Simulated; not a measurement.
# BAs (F-43m), a vibration from a frozen displacement

These are results of an electronic-structure code, DFT PBE, scalar-relativistic, plane waves, PAW, not measurements. The runs took a 420 eV cutoff, a Γ-centred 12×12×12 mesh and Gaussian smearing (0.05 eV). No spin polarisation. Energies are free energies at this smearing, counted from the undisturbed cell; pressure is positive in compression.

Zero of the scan (as given, not relaxed at this level; it stands at 2.8 GPa):

```yaml
crystal:
  lattice:
    - [0.00000, 2.38850, 2.38850]
    - [2.38850, 0.00000, 2.38850]
    - [2.38850, 2.38850, 0.00000]
  atoms:
    - { symbol: B, position: [0.00000, 0.00000, 0.00000] }
    - { symbol: As, position: [0.75000, 0.75000, 0.75000] }
```

Every As atom is moved by x along the Cartesian unit vector (0.577, 0.577, 0.577); the cell and all other atoms stay fixed. The cell's volume is 27.25 Å³; the moved atoms weigh 74.922 u together and the others 10.810 u.

```
  x (Å)  ΔE (meV/cell) total force on the moved atoms along the move (eV/Å) pressure (GPa)
-0.2000         261.06                                                2.2371          4.5927
-0.1500         156.89                                                1.8900          3.8992
-0.1000          74.16                                                1.3962          3.3207
-0.0500          19.63                                                0.7633          2.9200
 0.0000           0.00                                                0.0000          2.7705
 0.0500          21.88                                               -0.8981          2.9459
 0.1000          92.16                                               -1.9376          3.5280
 0.1500         218.17                                               -3.1289          4.6070
 0.1750         304.51                                               -3.7854          5.3634
 0.2000         407.75                                               -4.4763          6.2748
```

Q: What frequency belongs to this motion?

A: The force constant is k = −dF/dx = 16.614 eV/Å², from the parabola through x = -0.0500, 0 and 0.0500. In every cell the moved atoms swing against the rest, so the mass is μ = m₁m₂/(m₁ + m₂) = 9.447 u, and ν̃ = 521.5 cm⁻¹ × √(|k|/μ) = 692 cm⁻¹, at this cell's pressure of 2.8 GPa. To first order in x, and within 1 %, the force on every atom lies along the move and, within each of the two groups, in proportion to the atom's mass, so this is itself a mode at the zone centre of this cell, taken without macroscopic field (the transverse frequency in a polar insulator).

Q: How far does the harmonic law reach?

A: At x = -0.200 Å, kx²/2 = 332.28 meV against the computed 261.06 meV (-21.4 %): the well softens in this direction at large amplitude.

The gap closes along the scan, which can put kinks into the curve.

Cost: 10 runs of about 1.5 core-minutes in all, on AMD EPYC (Zen 3) (shared hosts).